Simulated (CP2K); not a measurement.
Runs of CP2K 2026.2 on SiTe2. The structure is trigonal, space group P-3m1 (No. 164). Conventional cell: a = 3.800 Å, b = 3.800 Å, c = 7.079 Å, α = 90.00°, β = 90.00°, γ = 120.00°. Te (site symmetry 3m) has 3 Si at 2.72 Å as nearest neighbours. Around Si (site symmetry -3m) lie 6 Te at 2.72 Å. The cell comes from a database or a generator and needn't be the stable form of this composition.

```csv
task,level,potentials or basis,cell,smearing,EPS_DEFAULT,NGRIDS,points a segment of the path (NPOINTS),bands added on the path,CUTOFF of the grids,gap on the mesh (eV),pressure (GPa),largest force (eV/Å)
band structure,TASK,"POTENTIAL_UZH Te GTH-SCAN-q6, Si GTH-SCAN-q4; TZVP-MOLOPT-SCAN-GTH basis",as given,fermi-dirac 0.05 eV,1.0E-9,5,6,2,675 Ry,none,3.4,0.02
band structure,r2SCAN,"POTENTIAL_UZH Te GTH-SCAN-q6, Si GTH-SCAN-q4; TZVP-MOLOPT-SCAN-GTH basis",as given,fermi-dirac 0.05 eV,1.0E-10,5,10,2,675 Ry,none,0.2,0.15
single point,PBEsol,"POTENTIAL_UZH Te GTH-PBE-q6, Si GTH-PBE-q4; TZVP-MOLOPT-PBE-GTH basis",as given,fermi-dirac 0.05 eV,1.0E-10,4,-,-,450 Ry,none,0.2,0.43
single point,PBEsol,"POTENTIAL_UZH Te GTH-PBE-q6, Si GTH-PBE-q4; TZVP-MOLOPT-PBE-GTH basis","atoms moved at random, drawn with an rms of 0.05 Å",fermi-dirac 0.05 eV,1.0E-10,4,-,-,450 Ry,none,-0.1,0.41
band structure,SCAN,"POTENTIAL_UZH Te GTH-SCAN-q6, Si GTH-SCAN-q4; TZVP-MOLOPT-SCAN-GTH basis",as given,fermi-dirac 0.0259 eV,1.0E-10,5,8,4,675 Ry,none,(b),(a)
```

Alike in all rows: no spin polarisation; k mesh 8 × 8 × 4.

Q: Estimate the missing entries.

A: (a) 0.14; (b) 0.1.

Caveats: the basis of atomic orbitals isn't converged, which shifts pressures, moduli and gaps; the potentials were made for another functional, which shifts forces and pressure (some runs); spin-orbit coupling is left out, which moves the levels of the heavy elements (some runs); this functional lacks dispersion, which binds the layers, so the pressure and a relaxed spacing across them are unreliable (some runs).

A k mesh can miss the band edges, and the runs leave out spin-orbit coupling on Te.

A gap of «none» marks a metal or a gap under the smearing width.

Wall-clock times with 3 atoms in the input: PBEsol single point (2 runs), 13 to 20 s each; TASK band structure, 33 s; r2SCAN band structure, 34 s; SCAN band structure, 65 s. They ran on one thread of Arm Neoverse V2. Launch command of the longest: `OMP_NUM_THREADS=1 cp2k.psmp -i site2_bands.inp -o site2_bands.out`. Each time covers all that its run computed. The hosts were shared, so the times are rough.
